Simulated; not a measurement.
# Cu2O: a point defect seen from the nuclei (P on an O site)

Aim: the field gradients and hyperfine parameters at and around a point defect: P on an O site in Cu2O, cell charge 0. The cell is a supercell built from a COD entry (the entry's cell lengths or inner coordinates differ somewhat from later room-temperature determinations). Planned: a single point, then a relaxation, then r2SCAN.

The COD entry's cell or inner coordinates are ideal or old and differ from later refinements, so a difference from it is no clean test against experiment.

Program: an electronic-structure code. Level of theory: DFT, PBE, plane-wave PAW, default files, scalar-relativistic, as far as a step names no other. These are calculated values, not measurements.

### Step 1. Starting point

Symmetry: I-43m, No. 217, cubic system. Conventional cell: a = 8.520 Å, b = 8.520 Å, c = 8.520 Å, α = 90.00°, β = 90.00°, γ = 90.00°. Cu (site symmetry 3m) is surrounded by 1 P at 1.84 Å and 1 O at 1.84 Å. Cu (site symmetry m) has 2 O at 1.84 Å as nearest neighbours. Around P (site symmetry -43m) lie 4 Cu at 1.84 Å. Around O (site symmetry -42m) lie 4 Cu at 1.84 Å. O (site symmetry 3m) is surrounded by 4 Cu at 1.84 Å.

Coordinates:

```cif
data_structure
_symmetry_space_group_name_H-M 'P 1'
_symmetry_Int_Tables_number 1
_cell_length_a 7.3785
_cell_length_b 7.3785
_cell_length_c 7.3785
_cell_angle_alpha 109.471
_cell_angle_beta 109.471
_cell_angle_gamma 109.471
_cell_volume 309.24
loop_
_atom_site_label
_atom_site_type_symbol
_atom_site_fract_x
_atom_site_fract_y
_atom_site_fract_z
_atom_site_occupancy
Cu1 Cu 0.25000 0.25000 0.25000 1
Cu2 Cu 0.75000 0.75000 0.25000 1
Cu3 Cu 0.75000 0.25000 0.75000 1
Cu4 Cu 0.25000 0.75000 0.75000 1
Cu5 Cu 0.75000 0.50000 0.50000 1
Cu6 Cu 0.25000 0.00000 0.50000 1
Cu7 Cu 0.25000 0.50000 0.00000 1
Cu8 Cu 0.75000 0.00000 0.00000 1
Cu9 Cu 0.50000 0.50000 0.75000 1
Cu10 Cu 0.00000 0.00000 0.75000 1
Cu11 Cu 0.00000 0.50000 0.25000 1
Cu12 Cu 0.50000 0.00000 0.25000 1
Cu13 Cu 0.50000 0.75000 0.50000 1
Cu14 Cu 0.00000 0.25000 0.50000 1
Cu15 Cu 0.00000 0.75000 0.00000 1
Cu16 Cu 0.50000 0.25000 0.00000 1
P1 P 0.00000 0.00000 0.00000 1
O1 O 0.50000 0.50000 0.00000 1
O2 O 0.50000 0.00000 0.50000 1
O3 O 0.00000 0.50000 0.50000 1
O4 O 0.50000 0.50000 0.50000 1
O5 O 0.00000 0.00000 0.50000 1
O6 O 0.00000 0.50000 0.00000 1
O7 O 0.50000 0.00000 0.00000 1
```

Atom 17 of the input is the impurity.

### Step 2. First run, atoms as given

Input file input.yaml:

```yaml
crystal:
  lattice:
    - [-4.26, 4.26, 4.26]
    - [4.26, -4.26, 4.26]
    - [4.26, 4.26, -4.26]
  atoms:
    - { symbol: Cu, position: [0.25, 0.25, 0.25] }
    - { symbol: Cu, position: [0.75, 0.75, 0.25] }
    - { symbol: Cu, position: [0.75, 0.25, 0.75] }
    - { symbol: Cu, position: [0.25, 0.75, 0.75] }
    - { symbol: Cu, position: [0.75, 0.5, 0.5] }
    - { symbol: Cu, position: [0.25, 0.0, 0.5] }
    - { symbol: Cu, position: [0.25, 0.5, 0.0] }
    - { symbol: Cu, position: [0.75, 0.0, 0.0] }
    - { symbol: Cu, position: [0.5, 0.5, 0.75] }
    - { symbol: Cu, position: [0.0, 0.0, 0.75] }
    - { symbol: Cu, position: [0.0, 0.5, 0.25] }
    - { symbol: Cu, position: [0.5, 0.0, 0.25] }
    - { symbol: Cu, position: [0.5, 0.75, 0.5] }
    - { symbol: Cu, position: [0.0, 0.25, 0.5] }
    - { symbol: Cu, position: [0.0, 0.75, 0.0] }
    - { symbol: Cu, position: [0.5, 0.25, 0.0] }
    - { symbol: P, position: [0.0, 0.0, 0.0], spin: 1.0 }
    - { symbol: O, position: [0.5, 0.5, 0.0] }
    - { symbol: O, position: [0.5, 0.0, 0.5] }
    - { symbol: O, position: [0.0, 0.5, 0.5] }
    - { symbol: O, position: [0.5, 0.5, 0.5] }
    - { symbol: O, position: [0.0, 0.0, 0.5] }
    - { symbol: O, position: [0.0, 0.5, 0.0] }
    - { symbol: O, position: [0.5, 0.0, 0.0] }
magnetization:
  spin_polarized: true
kpoints:
  mp_grid: { grid: [3, 3, 3] }
scf:
  occupations: { method: fermi_dirac, width: 0.01 }
hamiltonian:
  xc: pbe
  pseudopotentials: { kind: paw }
output:
  forces: true
  stress: true
  populations: true
  efg:
    quadrupole_moments_barn: { Cu: -0.22, O: -0.02558 }
    contact_densities: true
```

Launch:

```console
dft run input.yaml --threads 4 --pin off --max-ram 8192MiB --backend cpu --events-out ev --progress --plain --runs-dir out
```

What it wrote:

```text
Warning: RAYON_NUM_THREADS=4 ignored (pool sized by the plan → 4); use --threads N
Engine: dft, x86_64-unknown-linux-gnu
Pseudopotentials: kind: paw
Pseudopotential: Cu, paw, valence charge 19, recommended cutoff 420 eV (normal), Cu.paw
Pseudopotential: P, paw, valence charge 5, recommended cutoff 420 eV (normal), P.paw
Pseudopotential: O, paw, valence charge 6, recommended cutoff 420 eV (normal), O.paw
Functional definition: PBE
  parameter kappa = 0.804
  parameter beta = 0.06672455060314922
  exchange = pbe_x(kappa = kappa, mu = beta*pi^2/3)
  correlation = pbe_c(beta = beta)
Crystal: 24 atoms, lattice volume = 309.235 Å³
Basis set: ecut = 420 eV, 6051 PW (Γ), exchange–correlation on 100×100×100 points (8 copies of the dense FFT grid, shifted against one another)
Bands: 212, of which v1, the nominal top of the filled ones, is band 176 counted from 1 (175 counted from 0)
Symmetry: 24 space group operations
Space group: I-43m (ITA 217), of the structure as read, at distance tolerance 6.8e-5 Å
Magnetic group: BNS 217.78 (UNI 1580), of the structure as read, at distance tolerance 6.8e-5 Å
k-points: 4 of 27 (time reversal used)
Non-local potential: Cu, projectors of the file, l = 0: 3, l = 1: 2, l = 2: 3, l = 3: 1
Non-local potential: P, projectors of the file, l = 0: 2, l = 1: 2, l = 2: 2
Non-local potential: O, projectors of the file, l = 0: 2, l = 1: 2, l = 2: 1
PAW form: soft (Blöchl's): semilocal exchange-correlation on the pseudo side does not see the compensation charge
PAW one-centre angular grid: Cu, 590 points (default); XC on 64 Gauss nodes
PAW one-centre angular grid: P, 110 points (default); XC on 64 Gauss nodes
PAW one-centre angular grid: O, 110 points (default); XC on 64 Gauss nodes
Initial density: superposition of atomic densities (chi_scale 0.1, normalization cell, long waves kept (reshape's long-wave potential 0.28 eV rms))
Starting moments: Σ|m| = 1 μB on 1 of 24 sites
Initial wavefunctions: pseudopotential atomic-orbital guess
Functional: x = pbe(κ = 0.804, μ = 0.2195149727645171), c = pbe(β = 0.06672455060314922)
SCF iter   1: F=—  HF=-110724.801980 eV  |F-HF|=—  |Δ(HF+E_count)|=         —  Δρ=5.42e-2 (↑5.07e-2 ↓5.42e-2)  dr2=4.39e1  dr2_m=1.09e-1  M=0.021 μB ∫|m|=0.270 μB  β_m=0.30  ethr=3.10e-3  ⟨swp⟩=5.2  Hψ=6228  notcnv=0  defer=32
preconditioner: auto → Resta (q_TF=auto, 2.787 Å⁻¹)  ε∞=11.5  [insulator: Δε(μ)=0.075 eV  Ē_g=9.720 eV  σ=0.010 eV  W_gap=0.85  n_scr=134 (ndim 8)  ℏωp=31.5 eV  f_vac=0.001  D(μ)=10.08/eV (n_scr^D=78)  ε∞_Penn≈11.5]
spin=Collinear: Resta preconditioning applied to the charge; magnetization (m = ρ↑ − ρ↓) channel mixes plain (no charge-response kernel on spin).
SCF iter   2: F=—  HF=-110720.190194 eV  |F-HF|=—  |Δ(HF+E_count)|=    4.61e0  Δρ=2.64e-2 (↑2.20e-2 ↓2.64e-2)  dr2=1.49e1  dr2_m=5.15e-2  M=0.028 μB ∫|m|=0.164 μB  β_m=0.30  ethr=3.10e-3  ⟨swp⟩=2.0  Hψ=2424  notcnv=0  defer=232
SCF iter   3: F=—  HF=-110717.918410 eV  |F-HF|=—  |Δ(HF+E_count)|=    2.27e0  Δρ=1.56e-2 (↑1.31e-2 ↓1.56e-2)  dr2=4.32e0  dr2_m=2.60e-2  M=0.057 μB ∫|m|=0.129 μB  β_m=0.30  ethr=3.10e-3  ⟨swp⟩=2.4  Hψ=2277  notcnv=0  defer=232
SCF iter   4: F=—  HF=-110717.275712 eV  |F-HF|=—  |Δ(HF+E_count)|=   6.43e-1  Δρ=7.32e-3 (↑6.93e-3 ↓7.32e-3)  dr2=6.18e-1  dr2_m=1.41e-2  M=0.083 μB ∫|m|=0.115 μB  β_m=0.30  ethr=1.23e-3  ⟨swp⟩=2.2  Hψ=2028  notcnv=0  defer=224
SCF iter   5: F=—  HF=-110717.119792 eV  |F-HF|=—  |Δ(HF+E_count)|=   1.56e-1  Δρ=3.69e-3 (↑3.69e-3 ↓2.62e-3)  dr2=1.18e-1  dr2_m=8.03e-3  M=0.079 μB ∫|m|=0.097 μB  β_m=0.30  ethr=1.76e-4  ⟨swp⟩=2.4  Hψ=2435  notcnv=0  defer=224
SCF iter   6: F=—  HF=-110717.117429 eV  |F-HF|=—  |Δ(HF+E_count)|=   2.36e-3  Δρ=3.16e-3 (↑3.16e-3 ↓2.45e-3)  dr2=6.76e-2  dr2_m=4.62e-3  M=0.070 μB ∫|m|=0.082 μB  β_m=0.30  ethr=3.36e-5  ⟨swp⟩=2.4  Hψ=2821  notcnv=0  defer=224
SCF iter   7: F=—  HF=-110717.128838 eV  |F-HF|=—  |Δ(HF+E_count)|=   1.14e-2  Δρ=1.97e-3 (↑1.97e-3 ↓1.55e-3)  dr2=2.11e-2  dr2_m=2.62e-3  M=0.061 μB ∫|m|=0.068 μB  β_m=0.30  ethr=1.93e-5  ⟨swp⟩=3.0  Hψ=2419  notcnv=0  defer=224
Mixer restart at iter 7: flushing history
spin-set hold released at iteration 7 (site moments contracting): the magnetisation degrees of freedom join the quasi-Newton model from the next iteration; the mixer history was flushed
SCF iter   8: F=—  HF=-110717.126481 eV  |F-HF|=—  |Δ(HF+E_count)|=   2.36e-3  Δρ=1.23e-3 (↑1.23e-3 ↓9.19e-4)  dr2=6.28e-3  dr2_m=1.53e-3  M=0.052 μB ∫|m|=0.058 μB  β_m=0.53  ethr=6.01e-6  ⟨swp⟩=2.0  Hψ=2025  notcnv=0  defer=224
SCF iter   9: F=—  HF=-110717.126494 eV  |F-HF|=—  |Δ(HF+E_count)|=   1.31e-5  Δρ=8.45e-4 (↑7.84e-4 ↓8.45e-4)  dr2=5.39e-3  dr2_m=2.10e-4  M=0.028 μB ∫|m|=0.033 μB  β_m=0.44  ethr=1.79e-6  ⟨swp⟩=2.4  Hψ=2383  notcnv=0  defer=224
SCF iter  10: F=—  HF=-110717.125744 eV  |F-HF|=—  |Δ(HF+E_count)|=   7.50e-4  Δρ=3.97e-4 (↑3.97e-4 ↓2.90e-4)  dr2=7.57e-4  dr2_m=6.83e-5  M=0.020 μB ∫|m|=0.025 μB  β_m=0.72  ethr=1.54e-6  ⟨swp⟩=2.0  Hψ=2363  notcnv=0  defer=224
SCF iter  11: F=—  HF=-110717.126423 eV  |F-HF|=—  |Δ(HF+E_count)|=   6.80e-4  Δρ=4.95e-4 (↑4.95e-4 ↓4.63e-4)  dr2=1.58e-3  dr2_m=1.26e-5  M=0.010 μB ∫|m|=0.013 μB  β_m=0.53  ethr=2.16e-7  ⟨swp⟩=2.5  Hψ=2956  notcnv=0  defer=224
SCF iter  12: F=—  HF=-110717.126043 eV  |F-HF|=—  |Δ(HF+E_count)|=   3.80e-4  Δρ=7.15e-5 (↑6.66e-5 ↓7.15e-5)  dr2=3.78e-5  dr2_m=3.73e-6  M=0.006 μB ∫|m|=0.008 μB  β_m=0.76  ethr=2.16e-7  ⟨swp⟩=2.0  Hψ=2942  notcnv=0  defer=224
SCF iter  13: F=—  HF=-110717.126082 eV  |F-HF|=—  |Δ(HF+E_count)|=   3.90e-5  Δρ=5.27e-5 (↑3.60e-5 ↓5.27e-5)  dr2=1.53e-5  dr2_m=1.27e-6  M=0.003 μB ∫|m|=0.004 μB  β_m=0.88  ethr=1.08e-8  ⟨swp⟩=2.0  Hψ=2362  notcnv=0  defer=224
SCF iter  14: F=—  HF=-110717.126086 eV  |F-HF|=—  |Δ(HF+E_count)|=   3.28e-6  Δρ=2.08e-5 (↑1.84e-5 ↓2.08e-5)  dr2=3.71e-6  dr2_m=2.03e-7  M=0.001 μB ∫|m|=0.001 μB  β_m=0.86  ethr=4.35e-9  ⟨swp⟩=2.0  Hψ=2349  notcnv=0  defer=224
SCF iter  15: F=—  HF=-110717.126086 eV  |F-HF|=—  |Δ(HF+E_count)|=   1.61e-7  Δρ=1.32e-5 (↑1.32e-5 ↓1.26e-5)  dr2=1.49e-6  dr2_m=3.29e-8  M=0.000 μB ∫|m|=0.000 μB  β_m=0.78  ethr=1.06e-9  ⟨swp⟩=2.0  Hψ=2360  notcnv=0  defer=224
SCF iter  16: F=—  HF=-110717.126085 eV  |F-HF|=—  |Δ(HF+E_count)|=   1.78e-7  Δρ=2.48e-6 (↑2.07e-6 ↓2.48e-6)  dr2=4.48e-8  dr2_m=1.70e-9  M=-0.000 μB ∫|m|=0.000 μB  β_m=0.78  ethr=2.85e-11  ⟨swp⟩=11.8  Hψ=10027  notcnv=0
SCF iter  17: F=-110717.126085 eV  HF=-110717.126085 eV  |F-HF|=1.35e-9  |Δ(HF+E_count)|=   3.16e-9  Δρ=5.92e-7 (↑5.51e-7 ↓5.92e-7)  dr2=3.09e-9  dr2_m=1.17e-10  M=-0.000 μB ∫|m|=0.000 μB  ethr=1.27e-11  ⟨swp⟩=3.0  Hψ=3932  notcnv=0
SCF 1 converged in 17 iterations: F = -110717.126085 eV  dr2 = 3.09e-9
WARN: the starting moments were not kept: the SCF closed with an absolute magnetisation of 4.0e-5 μB, where they sum to 1 μB in size (1 site). That is at most 0.1 of that sum. Measured as dr2_m measures the in/out step, that magnetisation stands 6.7e-11 eV from none, at or under the dr2_threshold of 1.0e-7 eV: it is no larger than a step whose dr2_m would equal this threshold. The system may hold no moment; this SCF shows only that its start led to no more than that. To try another start: raise the starting moments (crystal.atoms[].spin, magnetization.per_species, magnetization.initial_magnetization, or on a non-collinear deck that types none of these the spinor_matrix: blocks that start its atoms; where the total moment is fixed, keep their sum and leave initial_magnetization as it is; typed ones take the place of any that the run laid by itself, positive ones on a crystal's lanthanoids without a Hubbard term where scf.initial_density.shell_occupations: [] is typed) or, if the notice of its spin-set hold's release reads "site moments contracting" or "site moments show no strong build", lengthen the hold (scf.mixing.spin_hold: { on: { confirm: 4 } }). Each may lead to a state that holds a moment. A second SCF, from the converged charge density, with the starting moments and any scf.initial_density.shell_occupations laid on it anew, would have followed, and was not run: the deck does not ask for one (magnetization.retry_lost_moments is false, the default). To let it run, set magnetization.retry_lost_moments: true and run the deck again, where that key's refused combinations let it; where memory then withholds it, that run's warning says so.
SCF converged after 17 iterations
Magnetization: -0.0000 μB (175.5000 up, 175.5000 down)
Absolute magnetization: 0.0000 μB (∫|ρ↑−ρ↓|, with the PAW one-centre terms)
Spin contamination: 0.0000 ħ² per cell (⟨S²⟩ above its minimum at these occupations)
Per-site moments (μB) at R_I (Å): [(-1.373686224146752e-6, 0.7609115704001023), (-8.736281073093268e-7, 0.7609115704001023), (-8.736281072880214e-7, 0.7609115704001023), (-8.736281069643183e-7, 0.7609115704001023), (-8.736281071901123e-7, 0.7609115704001023), (-8.736281074168581e-7, 0.7609115704001023), (-8.736281071901213e-7, 0.7609115704001023), (-1.373686223952339e-6, 0.7609115704001023), (-8.736281072392759e-7, 0.7609115704001023), (-1.3736862239169536e-6, 0.7609115704001023), (-8.736281074523386e-7, 0.7609115704001023), (-8.736281075636678e-7, 0.7609115704001023), (-8.736281073670378e-7, 0.7609115704001023), (-8.736281072964732e-7, 0.7609115704001023), (-1.3736862238151868e-6, 0.7609115704001023), (-8.736281075199084e-7, 0.7609115704001023), (-2.5976943623389117e-6, 0.7609115704001023), (-3.957928030690776e-7, 0.7609115704001023), (-3.9579280291472033e-7, 0.7609115704001023), (-3.957928029842642e-7, 0.7609115704001023), (3.317765798812424e-7, 0.7609115704001023), (3.317765802059608e-7, 0.7609115704001023), (3.317765799934729e-7, 0.7609115704001023), (3.317765800999441e-7, 0.7609115704001023)]
Free energy (F): -110717.126085 eV
Harris-Foulkes:  -110717.126085 eV  (|F-HF|=1.35e-9)
Internal energy: -110717.122731 eV  (E = F + TS)
E sigma→0 (E₀):  -110717.124408 eV
Entropy (-TS):   -0.003355 eV (-0.140 meV/atom)
Fermi energy:    11.321944 eV
--- Per-component energies (eV) ---
[... 14 lines left out ...]
--- Forces (eV/Å), atoms counted from 1 ---
  atom   1  Cu     3.31304909     3.31304909     3.31304909
  atom   2  Cu    -0.01030022    -0.01030022     0.04733762
  atom   3  Cu    -0.01030022     0.04733762    -0.01030022
  atom   4  Cu     0.04733762    -0.01030022    -0.01030022
  atom   5  Cu     0.04733762     0.01030022     0.01030022
  atom   6  Cu    -0.01030022    -0.04733762     0.01030022
[... 18 lines left out ...]
  max |Σ_I F_I| component: 1.22e-15 eV/Å
--- Stress (GPa, compression-positive) ---
       13.038069      -0.000000       0.000000
       -0.000000      13.038069       0.000000
        0.000000       0.000000      13.038069
  P = ⅓ Tr σ = 13.0381 GPa (130.381 kbar)
--- PAW observables at the nuclei: V_zz in 10²¹ V/m², potentials from the cell's mean, atoms counted from 1 ---
  atom   1  Cu V_zz =    -9.588237   η = 0.0000   by run symmetry: allowed   C_q = +51.0054 MHz
            electrostatic potential = -3756.629650 V   contact ρ = 147574.057269 e/Å³   contact ρ_s (e/Å³): all electrons -0.000072, valence -0.000075
  atom   2  Cu V_zz =    -5.478538   η = 0.2858   by run symmetry: allowed   C_q = +29.1435 MHz
            electrostatic potential = -3757.016495 V   contact ρ = 147556.654852 e/Å³   contact ρ_s (e/Å³): all electrons -0.000019, valence -0.000021
  atom   3  Cu V_zz =    -5.478538   η = 0.2858   by run symmetry: allowed   C_q = +29.1435 MHz
            electrostatic potential = -3757.016495 V   contact ρ = 147556.654852 e/Å³   contact ρ_s (e/Å³): all electrons -0.000019, valence -0.000021
  atom   4  Cu V_zz =    -5.478538   η = 0.2858   by run symmetry: allowed   C_q = +29.1435 MHz
            electrostatic potential = -3757.016495 V   contact ρ = 147556.654852 e/Å³   contact ρ_s (e/Å³): all electrons -0.000019, valence -0.000021
  atom   5  Cu V_zz =    -5.478538   η = 0.2858   by run symmetry: allowed   C_q = +29.1435 MHz
            electrostatic potential = -3757.016495 V   contact ρ = 147556.654852 e/Å³   contact ρ_s (e/Å³): all electrons -0.000019, valence -0.000021
  atom   6  Cu V_zz =    -5.478538   η = 0.2858   by run symmetry: allowed   C_q = +29.1435 MHz
            electrostatic potential = -3757.016495 V   contact ρ = 147556.654852 e/Å³   contact ρ_s (e/Å³): all electrons -0.000019, valence -0.000021
  atom   7  Cu V_zz =    -5.478538   η = 0.2858   by run symmetry: allowed   C_q = +29.1435 MHz
            electrostatic potential = -3757.016495 V   contact ρ = 147556.654852 e/Å³   contact ρ_s (e/Å³): all electrons -0.000019, valence -0.000021
  atom   8  Cu V_zz =    -9.588237   η = 0.0000   by run symmetry: allowed   C_q = +51.0054 MHz
            electrostatic potential = -3756.629650 V   contact ρ = 147574.057269 e/Å³   contact ρ_s (e/Å³): all electrons -0.000072, valence -0.000075
  atom   9  Cu V_zz =    -5.478538   η = 0.2858   by run symmetry: allowed   C_q = +29.1435 MHz
            electrostatic potential = -3757.016495 V   contact ρ = 147556.654852 e/Å³   contact ρ_s (e/Å³): all electrons -0.000019, valence -0.000021
  atom  10  Cu V_zz =    -9.588237   η = 0.0000   by run symmetry: allowed   C_q = +51.0054 MHz
            electrostatic potential = -3756.629650 V   contact ρ = 147574.057269 e/Å³   contact ρ_s (e/Å³): all electrons -0.000072, valence -0.000075
  atom  11  Cu V_zz =    -5.478538   η = 0.2858   by run symmetry: allowed   C_q = +29.1435 MHz
            electrostatic potential = -3757.016495 V   contact ρ = 147556.654852 e/Å³   contact ρ_s (e/Å³): all electrons -0.000019, valence -0.000021
  atom  12  Cu V_zz =    -5.478538   η = 0.2858   by run symmetry: allowed   C_q = +29.1435 MHz
            electrostatic potential = -3757.016495 V   contact ρ = 147556.654852 e/Å³   contact ρ_s (e/Å³): all electrons -0.000019, valence -0.000021
  atom  13  Cu V_zz =    -5.478538   η = 0.2858   by run symmetry: allowed   C_q = +29.1435 MHz
            electrostatic potential = -3757.016495 V   contact ρ = 147556.654852 e/Å³   contact ρ_s (e/Å³): all electrons -0.000019, valence -0.000021
  atom  14  Cu V_zz =    -5.478538   η = 0.2858   by run symmetry: allowed   C_q = +29.1435 MHz
            electrostatic potential = -3757.016495 V   contact ρ = 147556.654852 e/Å³   contact ρ_s (e/Å³): all electrons -0.000019, valence -0.000021
  atom  15  Cu V_zz =    -9.588237   η = 0.0000   by run symmetry: allowed   C_q = +51.0054 MHz
            electrostatic potential = -3756.629650 V   contact ρ = 147574.057269 e/Å³   contact ρ_s (e/Å³): all electrons -0.000072, valence -0.000075
  atom  16  Cu V_zz =    -5.478538   η = 0.2858   by run symmetry: allowed   C_q = +29.1435 MHz
            electrostatic potential = -3757.016495 V   contact ρ = 147556.654852 e/Å³   contact ρ_s (e/Å³): all electrons -0.000019, valence -0.000021
  atom  17  P  V_zz =    +0.000000   η = 0.0000   by run symmetry: forbidden
            electrostatic potential = -1498.841825 V   contact ρ = 16018.150837 e/Å³   contact ρ_s (e/Å³): all electrons -0.000026, valence -0.000023
  atom  18  O  V_zz =    -0.407346   η = 0.0000   by run symmetry: allowed   C_q = +0.2520 MHz
            electrostatic potential = -623.645272 V   contact ρ = 2155.923628 e/Å³   contact ρ_s (e/Å³): all electrons +0.000001, valence +0.000000
  atom  19  O  V_zz =    -0.407346   η = 0.0000   by run symmetry: allowed   C_q = +0.2520 MHz
            electrostatic potential = -623.645272 V   contact ρ = 2155.923628 e/Å³   contact ρ_s (e/Å³): all electrons +0.000001, valence +0.000000
  atom  20  O  V_zz =    -0.407346   η = 0.0000   by run symmetry: allowed   C_q = +0.2520 MHz
            electrostatic potential = -623.645272 V   contact ρ = 2155.923628 e/Å³   contact ρ_s (e/Å³): all electrons +0.000001, valence +0.000000
  atom  21  O  V_zz =    -2.974984   η = 0.0000   by run symmetry: allowed   C_q = +1.8401 MHz
            electrostatic potential = -623.882525 V   contact ρ = 2155.984850 e/Å³   contact ρ_s (e/Å³): all electrons +0.000008, valence +0.000009
  atom  22  O  V_zz =    -2.974984   η = 0.0000   by run symmetry: allowed   C_q = +1.8401 MHz
            electrostatic potential = -623.882525 V   contact ρ = 2155.984850 e/Å³   contact ρ_s (e/Å³): all electrons +0.000008, valence +0.000009
  atom  23  O  V_zz =    -2.974984   η = 0.0000   by run symmetry: allowed   C_q = +1.8401 MHz
            electrostatic potential = -623.882525 V   contact ρ = 2155.984850 e/Å³   contact ρ_s (e/Å³): all electrons +0.000008, valence +0.000009
  atom  24  O  V_zz =    -2.974984   η = 0.0000   by run symmetry: allowed   C_q = +1.8401 MHz
            electrostatic potential = -623.882525 V   contact ρ = 2155.984850 e/Å³   contact ρ_s (e/Å³): all electrons +0.000008, valence +0.000009
--- Band table (eV; the first three rows and the last of 8) ---
[... 4 lines left out ...]
--- Löwdin populations: 24 sites ---
  site symbol       q [e]    m [muB]
[... 24 lines left out ...]
  spilling = 0.004660 (of n_electrons = 351.000000)
```

Wall time 22 s (4 threads of Intel Xeon at 2.80GHz (Skylake/Cascade Lake), shared host); peak memory 1.7 GiB.

The run ends with no gap over 0.1 eV on the mesh, largest force 5.738 eV/Å, pressure 13.0 GPa.

Like atoms gathered into sites:

```csv
site,atoms,distance from the defect (Å),V_zz (10²¹ V/m²),η,C_Q (MHz)
P,17,0.00,0.00,–,–
Cu1,"1, 8, 10, 15",1.84,-9.59,0.00,51.0 (⁶³Cu)
Cu2,"2, 3, 4, 5, …",3.53,-5.48,0.29,29.1 (⁶³Cu)
O21,"21, 22, 23, 24",3.69,-2.97,0.00,1.84 (¹⁷O)
O18,"18, 19, 20",4.26,-0.41,0.00,0.252 (¹⁷O)
```

Conventions: |V_zz| ≥ |V_yy| ≥ |V_xx|, η = (V_xx − V_yy)/V_zz, C_Q = eQV_zz/h. Nuclear quadrupole moments: year-2017 set (Pyykkö). A dash under C_Q marks elements without a common quadrupolar isotope.

Direction of the V_zz axis (Cartesian unit vector):

```
site  atom     x     y     z
 Cu1     1  0.58  0.58  0.58
 Cu2     2  0.57  0.57  0.60
 O18    18  0.00  0.00  1.00
 O21    21  0.58  0.58  0.58
```

(Part 1 of 3 ends here.)
